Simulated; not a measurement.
## InTe: relaxation of cell and atoms with RPBE+D3(BJ)

Crystal: InTe.

```xyz
2
Lattice="0.0000 3.0800 3.0800 3.0800 0.0000 3.0800 3.0800 3.0800 0.0000" Properties=species:S:1:pos:R:3 pbc="T T T"
Te    3.0800    3.0800    3.0800
In    0.0000    0.0000    0.0000
```

```
Program             : unnamed code
Task                : relaxation of cell and atoms
Functional          : RPBE
Dispersion          : D3(BJ)
Potentials or basis : all-electron LAPW, scalar-relativistic
Basis error allowed : 0.001 eV/atom
k mesh              : 8 × 8 × 8
Occupations         : fermi-dirac, width 0.05 eV
Spin                : no spin polarisation
```

```yaml
Relaxed_volume: 23.96 Å³/atom
Relaxed_cell: a = 4.077 Å, b = 4.077 Å, c = 4.077 Å, α = 60.00°, β = 60.00°, γ = 60.00°
Space_group_after_relaxing_to_0.05_Å: Fm-3m (No. 225)
Energy_gained_by_relaxing: 207.5 meV/atom
Ionic_steps: 6
Pressure_after_relaxing: 0.0 GPa
```

The path:
| step | energy change (eV) | largest force (eV/Å) | volume (Å³) |
| --- | --- | --- | --- |
| 1 | 0.0000 | 0.0000 | 58.44 |
| 2 | -0.3880 | 0.0000 | 50.30 |
| 3 | -0.4112 | 0.0000 | 47.11 |
| 4 | -0.4149 | 0.0000 | 48.04 |
| 5 | -0.4150 | 0.0000 | 47.93 |
| 6 | -0.4150 | 0.0000 | 47.93 |

Final structure:
```
Te In
1.0
     0.00000    2.88303    2.88303
     2.88303    0.00000    2.88303
     2.88303    2.88303    0.00000
Te In
1 1
Direct
  0.50000 0.50000 0.50000
  0.00000 0.00000 0.00000
```

Wall time 37 s on 1 thread of Arm Neoverse V1, with other jobs on the host, peak memory 0.34 GiB.

Caveat: the volume moved by over 15 %; the volume moved by -18 % from the deposited cell, more than functionals usually miss. The run has no spin-orbit coupling, so splittings on Te are missing.
